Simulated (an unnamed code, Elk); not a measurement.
**YN: Fourier components of the all-electron density**

```
CELL_PARAMETERS angstrom
0.00000 2.43850 2.43850
2.43850 0.00000 2.43850
2.43850 2.43850 0.00000
ATOMIC_POSITIONS crystal
Y 0.00000 0.00000 0.00000
N 0.50000 0.50000 0.50000
```

Atom numbers follow the list: Y1, N2.

Conventional cell: a = 4.877 Å, b = 4.877 Å, c = 4.877 Å, α = 90.00°, β = 90.00°, γ = 90.00°. Y (atom 1) is surrounded by 6 N at 2.44 Å. N (atom 2) has 6 Y at 2.44 Å as nearest neighbours.

The cell is COD entry 9008768, as deposited and not checked against the literature; nothing was relaxed.

Level of theory: DFT, PBE, all-electron APW+lo, Dirac cores, scalar-relativistic bands in Elk 11.2.3 with local patches.

Sampling and basis: a Γ-centred 10×10×10 k mesh, Fermi–Dirac smearing of 0.0272 eV, R·Kmax = 8 on the mean sphere radius, lmax = 10, no spin polarisation; the unnamed code's LAPW agrees with Elk's plain run of this crystal within 0.15 eV in the gap (where the two part, Elk's levels and gaps are left out).

|F| is in electrons for the cell listed above (2 atoms), for atoms at rest (no thermal factor, no anomalous dispersion); h k l refer to that cell's reciprocal vectors, one member of each set of equal d and |F|.

```csv
h k l,count,d (Å),sin θ/λ (1/Å),F modulus (e)
1 0 0,8,2.8157,0.178,?
1 0 1,6,2.4385,0.205,35.21
1 0 -1,12,1.7243,0.290,30.23
2 1 2,24,1.4705,0.340,?
0 2 0,8,1.4079,0.355,27.16
2 0 2,6,1.2192,0.410,25.12
0 2 -1,24,1.1189,0.447,19.60
2 -1 1,24,1.0905,0.458,?
3 2 3,24,0.9955,0.502,22.26
3 0 0,8,0.9386,0.533,17.77
1 -2 -2,24,0.9386,0.533,17.79
4 2 2,12,0.8621,0.580,20.33
```

Q: Fill in the row 2 1 2.

A: |F| = 22.27 e.

Q: Fill in the row 2 -1 1.

A: |F| = 23.51 e.

Q: Fill in the row 1 0 0.

A: |F| = 26.36 e.

Q: What is F(000)?

A: The number of electrons in the cell, 46.

Wall-clock with 2 atoms in the input: unnamed code, 7.8 s, on one thread (processor not recorded). The unnamed code was a development build.
